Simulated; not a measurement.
## InTe (Fm-3m): elasticity against pressure

```
CELL_PARAMETERS angstrom
0.00000 3.08000 3.08000
3.08000 0.00000 3.08000
3.08000 3.08000 0.00000
ATOMIC_POSITIONS crystal
In 0.00000 0.00000 0.00000
Te 0.50000 0.50000 0.50000
```

This is the zero-pressure cell. At each pressure cell and atoms are relaxed in this structure, and the constants are slopes of the stress at strains of ±0.005 with relaxed ions (the coefficients that govern stability under load). Level: PBEsol, PAW on the program's default frozen-core files (fitted under PBE), scalar-relativistic; k mesh 14×14×14, strains of ±0.005, Fermi-Dirac smearing of 0.080 eV, cutoff 420 eV. P is the pressure of the relaxed cell, less that of this one.

| P (GPa) | V/V₀ | C11 (GPa) | C12 (GPa) | C44 (GPa) |
| --- | --- | --- | --- | --- |
| 0.00 | 1.0000 | 81.6 | 31.5 | 10.2 |
| 0.94 | 0.9814 | 92.0 | 33.0 | 9.8 |
| 1.96 | 0.9635 | 102.9 | 34.6 | 9.4 |
| 3.93 | ? | ? | ? | ? |
| 6.96 | 0.8953 | 156.3 | 42.0 | 7.9 |
| 9.94 | 0.8649 | 187.2 | 45.9 | 7.2 |
| 14.93 | 0.8242 | 238.5 | 53.1 | 6.1 |

Question: Does the bulk modulus from the constants agree with the pressure-volume curve?

Answer: A third-order Birch-Murnaghan fit to the volumes shown (F against f, f = [(V₀/V)^(2/3) − 1]/2) gives B₀ = 48.1 GPa and B′ = 4.9. Its −V dP/dV stands beside (C11 + 2C12)/3:

```csv
P (GPa),from P(V),from the constants
0.00,48.1,48.2
0.94,52.7,52.7
1.96,57.4,57.4
6.96,80.0,80.1
9.94,92.9,93.0
14.93,113.8,114.9
```

Question: What are the pressure derivatives at zero pressure?

Answer: Slopes at V₀ of quadratic fits in −ln(V/V₀) through the first four rows shown, divided by B₀: dC11/dP = 10.9, dC12/dP = 1.6, dC44/dP = -0.4. The mean slopes up to 2.0 GPa are 10.9, 1.6, -0.4; curvature and scatter of the constants part the two. The combination (dC11/dP + 2 dC12/dP)/3 = 4.7 stands against B′.

Question: Fill the row at 3.93 GPa.

Answer: Cubic fits in −ln(V/V₀) through all rows shown give C11 = 124.1, C12 = 37.6, C44 = 8.8 GPa. Computed: V/V₀ = 0.9333, C11 (GPa) = 124.0, C12 (GPa) = 37.5, C44 (GPa) = 8.8.

Question: Does a shear stiffness soften?

Answer: C44 goes from 10.2 to 6.1 GPa; (C11 − C12)/2 goes from 25.1 to 92.7 GPa. C44 softens under pressure, though the lattice stays mechanically stable over this range.

Known limits: no other phase was computed; many crystals of this kind change structure within this range, and rows or crossings beyond such a change describe a metastable lattice; frozen-core PAW files fitted under PBE, their cores solved anew for the functional of the run; responses of metals move with mesh and smearing; the softest shear constant rests on one k mesh, and a soft shear can herald a distortion on cooling; phonons weren't checked at these pressures.

Wall times with 2 atoms in the input: PBEsol relaxation (7 runs), 13 to 35 s each; PBEsol elastic-constant run (7 runs), 78 to 86 s each. They ran on one thread of Arm Neoverse V1. Launch command: `dft run input.yaml --threads 1 --pin off --max-ram 3072MiB --backend cpu --events-out ev --progress --plain --runs-dir out`. This isn't a like-for-like benchmark. The hosts were shared with other jobs. The program was a development build.
